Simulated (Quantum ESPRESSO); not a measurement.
The system is Li4HN.

```xyz
12
Lattice="-2.4383 2.4383 4.9384 2.4383 -2.4383 4.9384 2.4383 2.4383 -4.9384" Properties=species:S:1:pos:R:3 pbc="T T T"
N     0.0000    0.0000    0.0000
N     0.0000    2.4383    2.4692
Li    1.0026    3.3843    0.9195
Li    0.9460    3.8739   -1.5497
Li    1.4356   -0.9460    5.8580
Li    1.4922   -1.4356    3.3888
Li    1.4356    1.4922    6.4881
Li    1.4922    1.0026   -0.9195
Li    1.0026    0.9460    1.5497
Li    0.9460    1.4356    4.0189
H     0.0000    0.0000    4.9384
H     2.4383    0.0000    2.4692
```

Base run:

| Item | Value |
| --- | --- |
| Program | Quantum ESPRESSO 7.5 |
| Functional | LDA |
| Potentials or basis | PseudoDojo 0.4.1 SR LDA standard |
| Cutoff | 1143 eV |
| Density cutoff | 4572 eV |
| k mesh | 5 × 5 × 5 |
| Occupations | fermi-dirac, width 0.05 eV |
| Spin | no spin polarisation |

Its results: band gap on the k mesh 2.02 eV, indirect (least direct gap 2.38 eV); pressure -4.0 GPa; largest force 0.065 eV/Å.

The run is repeated on the same cell with these changes: functional from LDA to PBEsol; potentials or basis from PseudoDojo 0.4.1 SR LDA standard to PseudoDojo 0.4.1 SR PBEsol standard. What comes out?

Band gap on the k mesh 2.01 eV, indirect (least direct gap 2.38 eV); pressure -1.4 GPa; largest force 0.035 eV/Å.

Caveats: the Wannier minimisation didn't converge (some runs).

Timing: of two timed runs behind this (inputs of 12 atoms), the shorter needed 37 min of wall time and the longer 38 min, on one thread of Arm Neoverse V1. The hosts were shared with other jobs.
